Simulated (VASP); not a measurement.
# InP (P1) in VASP: convergence with ENCUT

Aim: find how far ENCUT must go before the results for InP settle, at PBE. This setting moves, with any that are tied to it; all else stays.

Everything below comes from runs of VASP 6.6.1. Logs are shortened: lines on timing, memory, paths and dates and some standing lists are left out, and cuts for length are marked.

## 1. The cell of the first run

The typed cell holds 2 atoms: a = 4.144 Å, b = 4.144 Å, c = 4.144 Å, α = 60.00°, β = 60.00°, γ = 60.00°.

The cell isn't the ideal one: atoms moved at random, drawn with an rms of 0.02 Å.

## 2. With ENCUT 200 eV

Contents of INCAR:

```
SYSTEM = InP
ALGO = Normal
EDIFF = 1E-7
ENCUT = 200
GGA = PE
ISIF = 2
ISMEAR = 0
LASPH = .TRUE.
LCHARG = .FALSE.
LREAL = .FALSE.
LWAVE = .FALSE.
NELM = 80
PREC = Accurate
SIGMA = 0.02
```

Contents of KPOINTS:

```
k-points
0
G
  6 6 6
  0 0 0
```

Contents of POSCAR:

```
InP
1.0
    0.0000000000      2.9305000000      2.9305000000
    2.9305000000      0.0000000000      2.9305000000
    2.9305000000      2.9305000000      0.0000000000
In P
1 1
Direct
   -0.0043610000      0.0000520000     -0.0022090000
    0.7491180000      0.7445280000      0.7509750000
```

Potentials or basis: VASP PAW PBE potentials, release 64 (In_d, P).

Run with:

```
cat potpaw_PBE.64/In_d/POTCAR potpaw_PBE.64/P/POTCAR > POTCAR
mpirun -np 1 vasp_std > vasp.out
```

Wall time 30 s (1 thread of AMD EPYC 7R43 (Zen 3), shared host); peak memory 0.1 GiB.

What came out:

* Free energy: -8.2360 eV
* Largest force: 0.176 eV/Å
* Band gap on the k mesh: 0.66 eV, direct

## 3. With ENCUT 250 eV

INCAR, as its differences from that of step 2:

```diff
@@ -3,3 +3,3 @@
 EDIFF = 1E-7
-ENCUT = 200
+ENCUT = 250
 GGA = PE
```

KPOINTS is that of step 2.

POSCAR is that of step 2.

Potentials or basis: VASP PAW PBE potentials, release 64 (In_d, P).

Run with:

```
cat potpaw_PBE.64/In_d/POTCAR potpaw_PBE.64/P/POTCAR > POTCAR
mpirun -np 1 vasp_std > vasp.out
```

It took 49 s on 1 thread of AMD EPYC 7R43 (Zen 3), shared host; peak memory 0.12 GiB.

What came out:

- Free energy: -8.3617 eV
- Largest force: 0.180 eV/Å
- Band gap on the k mesh: 0.67 eV, direct

## 4. With ENCUT 300 eV

INCAR, as its differences from that of step 3:

```diff
@@ -3,3 +3,3 @@
 EDIFF = 1E-7
-ENCUT = 250
+ENCUT = 300
 GGA = PE
```

KPOINTS is that of step 3.

POSCAR is that of step 3.

Run with:

```
cat potpaw_PBE.64/In_d/POTCAR potpaw_PBE.64/P/POTCAR > POTCAR
mpirun -np 1 vasp_std > vasp.out
```

Wall time 57 s (1 thread of AMD EPYC 7R43 (Zen 3), shared host); peak memory 0.12 GiB.

What came out:

```yaml
Free_energy: -8.3654 eV
Pressure: 3.0 GPa
Largest_force: 0.180 eV/Å
Band_gap_on_the_k_mesh: 0.67 eV, direct
```

## 5. With ENCUT 350 eV

INCAR, as its differences from that of step 4:

```diff
@@ -3,3 +3,3 @@
 EDIFF = 1E-7
-ENCUT = 300
+ENCUT = 350
 GGA = PE
```

KPOINTS is that of step 4.

POSCAR is that of step 4.

Run with:

```
cat potpaw_PBE.64/In_d/POTCAR potpaw_PBE.64/P/POTCAR > POTCAR
mpirun -np 1 vasp_std > vasp.out
```

Run time: 87 s. Hardware: 1 thread of AMD EPYC 7R43 (Zen 3), shared host; peak memory 0.14 GiB.

What came out:

```yaml
Free_energy: -8.3662 eV
Pressure: 3.1 GPa
Largest_force: 0.179 eV/Å
Band_gap_on_the_k_mesh: 0.67 eV, direct
```

## 6. With ENCUT 400 eV

INCAR, as its differences from that of step 5:

```diff
@@ -3,3 +3,3 @@
 EDIFF = 1E-7
-ENCUT = 350
+ENCUT = 400
 GGA = PE
```

KPOINTS is that of step 5.

POSCAR is that of step 5.

Potentials or basis: VASP PAW PBE potentials, release 64 (In_d, P).

Run with:

```
cat potpaw_PBE.64/In_d/POTCAR potpaw_PBE.64/P/POTCAR > POTCAR
mpirun -np 1 vasp_std > vasp.out
```

It took 84 s on 1 thread of AMD EPYC 7R43 (Zen 3), shared host; peak memory 0.15 GiB.

Results:

```yaml
Free_energy: -8.3682 eV
Pressure: 3.3 GPa
Largest_force: 0.179 eV/Å
Band_gap_on_the_k_mesh: 0.68 eV, direct
```

## 7. With ENCUT 450 eV

INCAR, as its differences from that of step 6:

```diff
@@ -3,3 +3,3 @@
 EDIFF = 1E-7
-ENCUT = 400
+ENCUT = 450
 GGA = PE
```

KPOINTS is that of step 6.

POSCAR is that of step 6.

Run with:

```
cat potpaw_PBE.64/In_d/POTCAR potpaw_PBE.64/P/POTCAR > POTCAR
mpirun -np 1 vasp_std > vasp.out
```

It took 1.8 min on 1 thread of AMD EPYC 7R43 (Zen 3), shared host; peak memory 0.17 GiB.

What came out:

```yaml
Free_energy: -8.3685 eV
Pressure: 3.3 GPa
Largest_force: 0.180 eV/Å
Band_gap_on_the_k_mesh: 0.68 eV, direct
```

## 8. With ENCUT 500 eV

INCAR, as its differences from that of step 7:

```diff
@@ -3,3 +3,3 @@
 EDIFF = 1E-7
-ENCUT = 450
+ENCUT = 500
 GGA = PE
```

KPOINTS is that of step 7.

POSCAR is that of step 7.

Run with:

```
cat potpaw_PBE.64/In_d/POTCAR potpaw_PBE.64/P/POTCAR > POTCAR
mpirun -np 1 vasp_std > vasp.out
```

Run time: 95 s. Hardware: 1 thread of AMD EPYC 7R43 (Zen 3), shared host; peak memory 0.18 GiB.

Results:

```
Free energy            : -8.3682 eV
Pressure               : 3.3 GPa
Largest force          : 0.180 eV/Å
Band gap on the k mesh : 0.68 eV, direct
```

## 9. With ENCUT 600 eV

INCAR, as its differences from that of step 8:

```diff
@@ -3,3 +3,3 @@
 EDIFF = 1E-7
-ENCUT = 500
+ENCUT = 600
 GGA = PE
```

KPOINTS is that of step 8.

POSCAR is that of step 8.

Potentials or basis: VASP PAW PBE potentials, release 64 (In_d, P).

Run with:

```
cat potpaw_PBE.64/In_d/POTCAR potpaw_PBE.64/P/POTCAR > POTCAR
mpirun -np 1 vasp_std > vasp.out
```

Run time: 3.1 min. Hardware: 1 thread of AMD EPYC 7R43 (Zen 3), shared host; peak memory 0.21 GiB.

Results:

| Property | Result |
| --- | --- |
| Free energy | -8.3683 eV |
| Pressure | 3.3 GPa |
| Largest force | 0.179 eV/Å |
| Band gap on the k mesh | 0.68 eV, direct |

## 10. With ENCUT 800 eV

INCAR, as its differences from that of step 9:

```diff
@@ -3,3 +3,3 @@
 EDIFF = 1E-7
-ENCUT = 600
+ENCUT = 800
 GGA = PE
```

KPOINTS is that of step 9.

POSCAR is that of step 9.

Potentials or basis: VASP PAW PBE potentials, release 64 (In_d, P).

Run with:

```
cat potpaw_PBE.64/In_d/POTCAR potpaw_PBE.64/P/POTCAR > POTCAR
mpirun -np 1 vasp_std > vasp.out
```

OUTCAR:

```text
SYSTEM = InP
   EDIFF = 1E-7
   ENCUT = 800
   GGA = PE
   ISIF = 2
   ISMEAR = 0
   LASPH = .TRUE.
   LREAL = .FALSE.
   NELM = 80
   PREC = Accurate

 ion  position               nearest neighbor table
   1  0.996  0.000  0.998-   2 2.52   2 2.53   2 2.55   2 2.55
   2  0.749  0.745  0.751-   1 2.52   1 2.53   1 2.55   1 2.55

  LATTYP: Found a face centered cubic cell.
 ALAT       =     5.8610000000

  Lattice vectors:

 A1 = (   0.0000000000,   2.9305000000,   2.9305000000)
 A2 = (   2.9305000000,   0.0000000000,   2.9305000000)
 A3 = (   2.9305000000,   2.9305000000,   0.0000000000)

Analysis of symmetry for initial positions (statically):
=====================================================================
 Subroutine PRICEL returns:
 Original cell was already a primitive cell.

 Routine SETGRP: Setting up the symmetry group for a
 face centered cubic supercell.

 Subroutine GETGRP returns: Found  1 space group operations
 (whereof  1 operations were pure point group operations)
 out of a pool of 48 trial point group operations.

The static configuration has the point symmetry C_1 .

Analysis of symmetry for dynamics (positions and initial velocities):
=====================================================================
 Subroutine PRICEL returns:
 Original cell was already a primitive cell.

 Routine SETGRP: Setting up the symmetry group for a
 face centered cubic supercell.

 Subroutine GETGRP returns: Found  1 space group operations
 (whereof  1 operations were pure point group operations)
 out of a pool of 48 trial point group operations.

The dynamic configuration has the point symmetry C_1 .

 Subroutine INISYM returns: Found  1 space group operations
 (whereof  1 operations are pure point group operations),
 and found     1 'primitive' translations

----------------------------------------------------------------------------------------

                                     Primitive cell

  volume of cell :      50.3333

  direct lattice vectors                    reciprocal lattice vectors
     0.000000000  2.930500000  2.930500000    -0.170619348  0.170619348  0.170619348
     2.930500000  0.000000000  2.930500000     0.170619348 -0.170619348  0.170619348
     2.930500000  2.930500000  0.000000000     0.170619348  0.170619348 -0.170619348

  length of vectors
     4.144352845  4.144352845  4.144352845     0.295521380  0.295521380  0.295521380

  position of ions in fractional coordinates (direct lattice)
     0.995639000  0.000052000  0.997791000
     0.749118000  0.744528000  0.750975000

  ion indices of the primitive-cell ions
   primitive index   ion index
                 1           1
                 2           2

----------------------------------------------------------------------------------------

 KPOINTS: k-points

Automatic generation of k-mesh.
 Grid dimensions read from file:
 generate k-points for:    6    6    6

 Generating k-lattice:

  Cartesian coordinates                     Fractional coordinates (reciprocal lattice)
    -0.028436558  0.028436558  0.028436558     0.166666667  0.000000000  0.000000000
     0.028436558 -0.028436558  0.028436558     0.000000000  0.166666667  0.000000000
     0.028436558  0.028436558 -0.028436558     0.000000000  0.000000000  0.166666667

  Length of vectors
     0.049253563  0.049253563  0.049253563

  Shift w.r.t. Gamma in fractional coordinates (k-lattice)
     0.000000000  0.000000000  0.000000000

 Subroutine IBZKPT returns following result:
 ===========================================

 Found    112 irreducible k-points:

 Following reciprocal coordinates:
            Coordinates               Weight
  0.000000  0.000000  0.000000      1.000000
  0.166667  0.000000  0.000000      2.000000
  0.000000  0.166667  0.000000      2.000000
  0.000000  0.000000  0.166667      2.000000
  0.166667  0.166667  0.166667      2.000000
  0.333333  0.000000  0.000000      2.000000
[... 16 lines left out ...]
  0.166667 -0.166667 -0.166667      2.000000
  0.333333  0.333333  0.166667      2.000000
 [... further k-points ...]
   k-points           NKPTS =    112   k-points in BZ     NKDIM =    112   number of bands    NBANDS=     13
   number of dos      NEDOS =    301   number of ions     NIONS =      2
   total plane-waves  NPLWV =  64000
   dimension x,y,z NGX =    40 NGY =   40 NGZ =   40
   dimension x,y,z NGXF=    80 NGYF=   80 NGZF=   80
   ions per type =               1   1
   NGX,Y,Z   is equivalent  to a cutoff of  16.05, 16.05, 16.05 a.u.
   NGXF,Y,Z  is equivalent  to a cutoff of  32.09, 32.09, 32.09 a.u.
 SYSTEM =  InP
   PREC   = accura    normal or accurate (medium, high low for compatibility)
   ISTART =      0    job   : 0-new  1-cont  2-samecut
   ICHARG =      2    charge: 1-file 2-atom 10-const
   ISPIN  =      1    spin polarized calculation?
   LNONCOLLINEAR =      F non collinear calculations
   LSORBIT =      F    spin-orbit coupling
   LASPH  =      T    aspherical Exc in radial PAW
   ENCUT  =  800.0 eV  58.80 Ry    7.67 a.u.   9.56  9.56  9.56*2*pi/ulx,y,z
   NELM   =     80;   NELMIN=  2; NELMDL= -5     # of ELM steps
   EDIFF  = 0.1E-06   stopping-criterion for ELM
   LREAL  =      F    real-space projection
   EDIFFG = 0.1E-05   stopping-criterion for IOM
   NSW    =      0    number of steps for IOM
   IBRION =     -1    ionic relax: 0-MD 1-quasi-New 2-CG
   NFREE  =      0    steps in history (QN), initial steepest desc. (CG)
   ISIF   =      2    stress and relaxation
   ISYM   =      2    0-nonsym 1-usesym 2-fastsym
   POTIM  = 0.5000    time-step for ionic-motion
   TEBEG  =    0.0;   TEEND  =   0.0 temperature during run
   PSTRESS=    0.0 pullay stress
   NELECT =      18.0000    total number of electrons
   NUPDOWN=      -1.0000    fix difference up-down
   EMIN   =  10.00;   EMAX   =-10.00  energy-range for DOS
   EFERMI =   0.00;   METHOD = LEGACY
   ISMEAR =     0;   SIGMA  =   0.02  broadening in eV -4-tet -1-fermi 0-gaus
   EFERMI_NEDOS =   21; number of points for ismear=-14 and -15
   IALGO  =     38    algorithm
   IMIX   =      4    mixing-type and parameters
     AMIX     =   0.40;   BMIX     =  1.00
     AMIX_MAG =   1.60;   BMIX_MAG =  1.00
  volume/ion in A,a.u.               =      25.17       169.83
  Fermi-wavevector in a.u.,A,eV,Ry     =   1.162021  2.195901 18.371846  1.350293
  Thomas-Fermi vector in A             =   2.298587
   LORBIT       =      0    0 simple, 1 ext, 2 COOP (PROOUT), +10 PAW based schemes
   GGA     = PE    functional components
   LHFCALC =     F    Hartree Fock is set to
   AEXX    =    0.0000 exact exchange contribution
   IVDW    =     0    specifies the selected vdW correction
   LEPSILON=     F    determine dielectric tensor
   LRPA    =     F    only Hartree local field effects (RPA)
 non-spin polarized calculation
 Gauss-broadening in eV      SIGMA  =   0.02
  energy-cutoff  :      800.00
  volume of cell :       50.33
 maximum number of plane-waves:      2637
 NGX is ok and might be reduce to    40
   NGX = 19   NGY = 19   NGZ = 19

 number of electron      18.0000000 magnetization

 Free energy of the ion-electron system (eV)
  ---------------------------------------------------
  ext. energy  EPLUGINS =         0.00000000
  ---------------------------------------------------
  free energy    TOTEN  =        -8.36829654 eV

  energy without entropy =       -8.36829654  energy(sigma->0) =       -8.36829654

 E-fermi :   5.3589     XC(G=0):  -9.2800

 val. band max:        5.2304165105   @ k =   0.0000   0.0000   0.0000
 cond. band min:       5.9055965728   @ k =   0.0000   0.0000   0.0000
 fundamental gap:      0.6751800623
 Fermi energy:         5.3588849096

 k-point     1 :       0.0000    0.0000    0.0000
  band No.  band energies     occupation
      1      -9.0044      2.00000
      2      -8.9981      2.00000
      3      -8.9942      2.00000
      4      -8.8469      2.00000
      5      -8.8469      2.00000
      6      -6.3224      2.00000
      7       5.1521      2.00000
      8       5.2024      2.00000
      9       5.2304      2.00000
     10       5.9056      0.00000
     11       9.2618      0.00000
     12       9.2783      0.00000
     13       9.3105      0.00000
[... 353 lines left out ...]
 k-point    24 :       0.3333    0.3333    0.1667
  band No.  band energies     occupation
      1      -9.1005      2.00000
      2      -8.9537      2.00000
      3      -8.9510      2.00000
      4      -8.8623      2.00000
      5      -8.8307      2.00000
      6      -5.2535      2.00000
      7       1.2285      2.00000
      8       3.7177      2.00000
      9       3.8771      2.00000
     10       7.9196      0.00000
     11       8.9349      0.00000
     12      10.7419      0.00000
     13      11.1739      0.00000

 [... further k-points ...]

------------------------ aborting loop because EDIFF is reached ----------------------------------------

  FORCE on cell =-STRESS in cart. coord.  units (eV):
  Direction    XX          YY          ZZ          XY          YZ          ZX
  --------------------------------------------------------------------------------------
  -------------------------------------------------------------------------------------
  Total        1.0472968      1.0432353      1.0473894     -0.0548671     -0.0620556      0.1699187
  in kB       33.3368964     33.2076135     33.3398440     -1.7464941     -1.9753162      5.4087463
  external PRESSURE =      33.2947847 kB  Pullay stress =       0.0000000 kB

 VOLUME and BASIS-vectors are now :
 -----------------------------------------------------------------------------
  energy-cutoff  :      800.00
  volume of cell :       50.33
      direct lattice vectors                 reciprocal lattice vectors
     0.000000000  2.930500000  2.930500000    -0.170619348  0.170619348  0.170619348
     2.930500000  0.000000000  2.930500000     0.170619348 -0.170619348  0.170619348
     2.930500000  2.930500000  0.000000000     0.170619348  0.170619348 -0.170619348

 POSITION                                       TOTAL-FORCE (eV/Angst)
 -----------------------------------------------------------------------------------
      2.92418      5.84175      2.91787        -0.059199      0.161073     -0.052559
      4.38257      4.39602      4.37713         0.059199     -0.161073      0.052559
 -----------------------------------------------------------------------------------
    total drift:                                0.000046      0.000049      0.000041

  FREE ENERGIE OF THE ION-ELECTRON SYSTEM (eV)
  ---------------------------------------------------
  free  energy   TOTEN  =        -8.3682965448 eV

  energy  without entropy=       -8.3682965448  energy(sigma->0) =       -8.36829654
```

It took 4.4 min on 1 thread of AMD EPYC 7R43 (Zen 3), shared host; peak memory 0.3 GiB.

Results:

* Free energy: -8.3683 eV
* Pressure: 3.3 GPa
* Largest force: 0.179 eV/Å
* Band gap on the k mesh: 0.68 eV, direct

## 11. Summary

```tsv
ENCUT	energy less the tightest run, at zero smearing (meV/atom)	largest force (eV/Å)	gap on the mesh (eV)	SCF cycles	CPU time (s)	peak memory (GiB)
200 eV	66.15	0.176	0.663	16	28	0.1
250 eV	3.28	0.180	0.669	16	46	0.12
300 eV	1.44	0.180	0.672	16	53	0.12
350 eV	1.04	0.179	0.674	16	82	0.14
400 eV	0.06	0.179	0.675	16	80	0.15
450 eV	-0.11	0.180	0.675	16	99	0.17
500 eV	0.04	0.180	0.675	16	90	0.18
600 eV	0.02	0.179	0.675	16	180	0.21
800 eV	0.00	0.179	0.675	16	250	0.3
```

Against the tightest run, the energy stays within 1 meV/atom from 400 eV on; the largest force stays within 0.005 eV/Å from 200 eV on; the gap on the mesh stays within 0.01 eV from 250 eV on. The tightest run that finished is the yardstick and may itself not be fully converged.

Caveats: spin-orbit coupling is left out, which moves the levels of the heavy elements.
